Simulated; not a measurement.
**4 guesses for Ti₆O and where they end**

Level of theory: DFT PBE, scalar-relativistic, plane waves, PAW. Settings: cutoff 420 eV, Γ-centred meshes spaced at most about 0.3 Å⁻¹, and about 0.25 Å⁻¹ or finer for metals (2π included), Gaussian smearing. No spin polarisation in the final relaxations.

Each guess was relaxed in cell and atoms at zero pressure, within the symmetry of its start. All energies are static (0 K, no zero-point motion). Coordination counts Ti atoms around O (those within 1.25 times the shortest such distance or 1.15 times the sum of covalent radii, 1.27 where that leaves under three; the shortest distance is added where it exceeds 1.18 times the sum of covalent radii).

```csv
guess,made from,start group,V start (Å³/atom),end group,V end (Å³/atom),coordination at the end,gap on mesh (eV),E over the lowest end (meV/atom)
1,a cell as deposited in COD,P-31m,15.4,P-31m,15.4,O 6,0,0
2,random cell,Im-3m,15.8,?,?,?,?,?
3,random cell,P6/mmm,13.3,P6/mmm,16.1,O 12 from 2.8 Å,0,1378
4,random cell,Fm-3m,14.7,Fm-3m,18.5,O 6,0,820
```

Guess 2 as it starts:

```
Ti O
1.0
    -3.02608    3.02608    3.02608
     3.02608   -3.02608    3.02608
     3.02608    3.02608   -3.02608
Ti O
6 1
Direct
  0.00000 0.32602 0.32602
  0.00000 0.67398 0.67398
  0.32602 0.00000 0.32602
  0.67398 0.00000 0.67398
  0.32602 0.32602 0.00000
  0.67398 0.67398 0.00000
  0.00000 0.00000 0.00000
```

Problem. Predict the end of this guess and its energy over the lowest end.

Solution. It ends in space group Im-3m (No. 229), with a = 6.049 Å, 15.8 Å³/atom and no gap; its coordination is O 6. It lies 0.72 eV/atom over the lowest end, above guess 1 and below guess 4. Counting Ti atoms around O, this end and the lowest (guess 1) both have O 6.

```cif
data_structure
_symmetry_space_group_name_H-M 'Im-3m'
_symmetry_Int_Tables_number 229
_cell_length_a 6.0486
_cell_length_b 6.0486
_cell_length_c 6.0486
_cell_angle_alpha 90.000
_cell_angle_beta 90.000
_cell_angle_gamma 90.000
_cell_volume 221.29
loop_
_atom_site_label
_atom_site_type_symbol
_atom_site_symmetry_multiplicity
_atom_site_Wyckoff_symbol
_atom_site_fract_x
_atom_site_fract_y
_atom_site_fract_z
_atom_site_occupancy
Ti1 Ti 12 e 0.33423 0.00000 0.00000 1
O1 O 2 a 0.00000 0.00000 0.00000 1
```

Formation energies are uncorrected and refer to the elements' standard structures at the same level (O₂ as a molecule).

Problem. Is the lowest end bound against the elements?

Solution. Yes: its formation energy is −0.81 eV/atom. Whether it is stable depends on the other phases of the system, which aren't compared here.

Cells relaxed within their symmetry can be saddle points. Some structure types and database cells were kept out of the candidates from the start, so a known form may be missing.

Six titanium neighbours around oxygen do not by themselves make a good Ti₆O structure: guesses 1, 2 and 4 all have them, yet 2 and 4 lie far above 1. The difference probably lies in the metal framework. The lowest end fits the known suboxide pattern, with oxygen in octahedral interstices of hexagonal close-packed titanium, which keeps strong Ti–O bonds while leaving metallic Ti–Ti bonding largely intact.

In the Im-3m end, titanium atoms of neighbouring octahedra approach each other about as closely as titanium approaches oxygen, far closer than in the metal. This suggests localised Ti–Ti pairing at the expense of more even metallic bonding. Guess 3 fails differently: its twelve neighbours start at 2.8 Å, too far for normal Ti–O bonds, so the high count signals poorly bound oxygen. Volume alone does not explain the ranking, since guess 3 is denser than guess 4 but higher in energy.

The absent gap is expected, as oxygen can take up only a small part of titanium's valence electrons. Whether oxygen stays ordered on heating isn't shown.

Cost: 4 of the runs behind this (PBE cell relaxation; inputs of 7 atoms) took 13 to 49 s of wall time each, on one thread of AMD EPYC 9R45 (Zen 5). Launch command: `dft run input.yaml --threads 1 --pin off --max-ram 2560MiB --backend cpu --events-out ev --progress --plain --runs-dir out`. The hosts were shared, so the times are rough. The program was a development build.
